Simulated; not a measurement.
**LiNbZnO₄: field gradients at two levels of theory**

Cell: a Materials Project structure (computed, not necessarily an observed phase), taken as it stands.

```cif
data_LiNbZnO4
_symmetry_space_group_name_H-M 'P4_322'
_symmetry_Int_Tables_number 95
_cell_length_a 6.1719
_cell_length_b 6.1719
_cell_length_c 8.5054
_cell_angle_alpha 90.000
_cell_angle_beta 90.000
_cell_angle_gamma 90.000
loop_
_atom_site_label
_atom_site_type_symbol
_atom_site_symmetry_multiplicity
_atom_site_Wyckoff_symbol
_atom_site_fract_x
_atom_site_fract_y
_atom_site_fract_z
Li Li 4 a 0.2194 0.0000 0.2500
Nb Nb 4 b 0.7868 0.5000 0.7500
Zn Zn 4 c 0.2591 0.2591 0.6250
O13 O 8 d 0.2658 0.5174 0.4835
O18 O 8 d 0.0166 0.7367 0.2468
```

One atom of each set is listed.

First run. The numbers come from a DFT calculation (PBE, plane waves and PAW, scalar-relativistic, 420 eV cutoff, Γ-centred 4×4×3 k-points, Fermi–Dirac smearing 0.02 eV).

| site | V_zz (10²¹ V/m²) | η |
| --- | --- | --- |
| Li | 0.055 | 0.84 |
| Nb | -2.96 | 0.65 |
| Zn | 0.75 | 0.36 |
| O13 | 4.16 | 0.35 |
| O18 | 4.17 | 0.44 |

Second run. The same atoms and settings, except that the functional is r2SCAN and the cutoff is 500 eV.

Question: Given the first result, estimate the second.

Answer: 

| site | V_zz | η | change of V_zz |
| --- | --- | --- | --- |
| Li | 0.058 | 0.73 | 0.00 |
| Nb | -3.10 | 0.68 | -0.14 |
| Zn | 0.75 | 0.31 | 0.00 |
| O13 | 3.95 | 0.42 | -0.21 |
| O18 | 3.95 | 0.44 | -0.22 |

The largest change of V_zz is on O18, from 4.17 to 3.95. In per cent, |V_zz| changes by +5 on Nb, 0 on Zn, -5 on O (all sites that start above 0.5).

Without spin–orbit coupling (the program notes it for Nb) the gradients can shift by some per cent, and by up to a factor of two, as the program warns.
For the first run: The largest force is 0.6 eV/Å, so the atoms aren't at the calculated equilibrium and relaxing them would move these values. With these PAW files V_zz is typically within 2 to 3 % of all-electron values, but misses above 10 % occur on Li.
For the second run: At this cell the r2SCAN pressure is -8 GPa, so with r2SCAN the cell would shrink if it were relaxed. The entry's cell may itself be off. The largest force is 0.8 eV/Å, so the atoms aren't at the calculated equilibrium and relaxing them would move these values. With these PAW files V_zz is typically within 2 to 3 % of all-electron values, but misses above 10 % occur on Li, Zn.

Timing: of two timed runs behind this (inputs of 28 atoms), the shorter needed 42 s of wall time and the longer 66 s, on one thread of Intel Xeon 6975P-C (Granite Rapids). Launch command: `dft run input.yaml --threads 1 --pin off --max-ram 2560MiB --backend cpu --events-out ev --progress --plain --runs-dir out`. The hosts were shared, and the program was a development build.
